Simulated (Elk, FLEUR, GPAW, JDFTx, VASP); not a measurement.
**Fitting the PBEsol energy curve of ZnSe**

The structure is cubic, space group F-43m (No. 216). Conventional cell: a = 5.668 Å, b = 5.668 Å, c = 5.668 Å, α = 90.00°, β = 90.00°, γ = 90.00°. Around Se (site symmetry -43m) lie 4 Zn at 2.45 Å. Zn (site symmetry -43m) has 4 Se at 2.45 Å as nearest neighbours.

The cell was scaled at fixed shape and fractions and run with VASP, PBE PAW files Se, Zn, 520 eV; PBEsol, k mesh 8 × 8 × 8 on the cell of 2 atoms, fermi-dirac occupations of 0.05 eV, no spin polarisation, no spin-orbit coupling. The potentials were made for PBE. Energies are those that the program minimises, any entropy of the smearing included.

```csv
V (Å³/atom),energy over the lowest row (meV/atom)
21.3912,10.719
21.8463,3.194
22.3015,0.000
22.7566,0.684
23.2117,?
23.6669,12.104
24.1220,22.143
```

Task: Fit the third-order Birch-Murnaghan form, give V0, B0 and B′, and predict the energy left open.

Result: With y = (V0/V)^(2/3), E = E0 + (9 V0 B0/16) [(y - 1)³ B′ + (y - 1)² (6 - 4y)]. Least squares through the rows shown give V0 = 22.4427 Å³/atom, E0 = -0.182 meV, B0 = 64.96 GPa (1 eV/Å³ = 160.218 GPa) and B′ = 4.48, with a largest miss of 0.002 meV. At V = 23.2117 the form with these constants gives 4.841 meV; the run gave 4.840 meV an atom. Other set-ups at this level, from all their volumes (Å³/atom, GPa): Elk, all-electron APW+lo, large basis: V0 22.355, B0 65.11; FLEUR, all-electron, FLAPW: V0 22.349, B0 65.28; GPAW, PAW data sets generated for this functional: V0 22.349, B0 65.44; JDFTx, PseudoDojo-SR-PBEsol-0.4.1-standard with smoothed tails: V0 22.335, B0 65.17. Measured volume: 22.75 Å³/atom (pmc:9320402, doi:10.3390/ma15145002), so the fit lies -1.4 % from it. The runs are for a static lattice.

The withheld energy is recovered almost exactly, but it lies between fitted volumes, so this confirms a smooth curve and is no test of extrapolation to strong compression. The energy climbs more steeply on compression than on expansion, as the positive B′ requires: shortening the polar covalent Zn–Se bonds quickly raises the Pauli repulsion between overlapping shells, including the filled Zn 3d shell, whereas stretching them weakens the attraction more gradually.

The fitted volume is slightly larger than in all four other set-ups and the bulk modulus slightly lower, the usual pairing of a longer bond with a softer lattice. GPAW's closeness to the all-electron volumes suggests that the offset comes from the particular Zn and Se data sets rather than from the PAW approach itself. All set-ups fall below the measured volume, and zero-point and thermal expansion would probably close part of that gap, so it cannot be charged wholly to PBEsol. The curve says nothing about where a denser, higher-coordinated phase would take over under pressure.

Wall-clock times with 2 atoms in the input: PBEsol equation of state in GPAW, 93 s on one thread of Arm Neoverse V2. Time covers all that its run computed. The hosts were shared with other jobs, which can slow a run.
